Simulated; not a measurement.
# Zone-centre phonons of TaF$_{3}$ at 5 GPa: input and output

Method: DFT PBEsol, scalar-relativistic, plane waves, PAW.

Launched with:
```bash
dft run input.yaml --threads 1 --pin off --max-ram 3072MiB --backend cpu --events-out ev --progress --plain --runs-dir out
```

Input (bare energies are in eV):
```yaml
crystal:
  lattice:
    - [4.0265234652, 0.0, 0.0]
    - [0.0, 4.0265234652, 0.0]
    - [0.0, 0.0, 4.0265234652]
  atoms:
    - { symbol: Ta, position: [0.0, 0.0, 0.0] }
    - { symbol: F, position: [0.5, 0.0, 0.0] }
    - { symbol: F, position: [0.0, 0.5, 0.0] }
    - { symbol: F, position: [0.0, 0.0, 0.5] }
basis:
  ecutwfc: 420
kpoints:
  mp_grid: { grid: [10, 10, 10] }
hamiltonian:
  xc: pbesol
scf:
  occupations: { method: fermi_dirac, width: 0.15 }
output:
  eigenvalues: true
phonons:
  method: dfpt
  eigenvectors: true
```

The end of the output:
```
--- Phonons (Γ-DFPT): 3 representative perturbations + reference, on 216 of 1000 k-points (Σ response iterations 9) ---
  k mesh reduced under 8 symmetry operations, with k and −k counted as one. Each operation leaves every solved displacement unchanged or reverses it
  ASR residual: 2.725e-3 → 0.000e0 eV/Å²; symmetrization residual: 2.297e-6 eV/Å²
  ASR residual per site (eV/Å²): 2.72e-3 1.14e-3 1.14e-3 1.14e-3
  Γ frequencies (cm⁻¹): 0.00 0.00 0.00 220.98 220.98 220.98 253.37 253.37 253.37 598.48 598.48 598.48
  non-analytic LO–TO correction: not included (Born effective charges unavailable; polar crystals: no LO–TO splitting at Γ)
```

The run took 100 s on 1 thread of Arm Neoverse V2, on a shared host, peak memory 1.1 GiB.

In a metal, frequencies and elastic constants depend on the k mesh and the smearing, soft modes and shear constants most. Spin–orbit coupling is left out, which matters for heavy elements. Other phases may be more stable at this pressure. A semilocal functional can close a gap that the real compound has.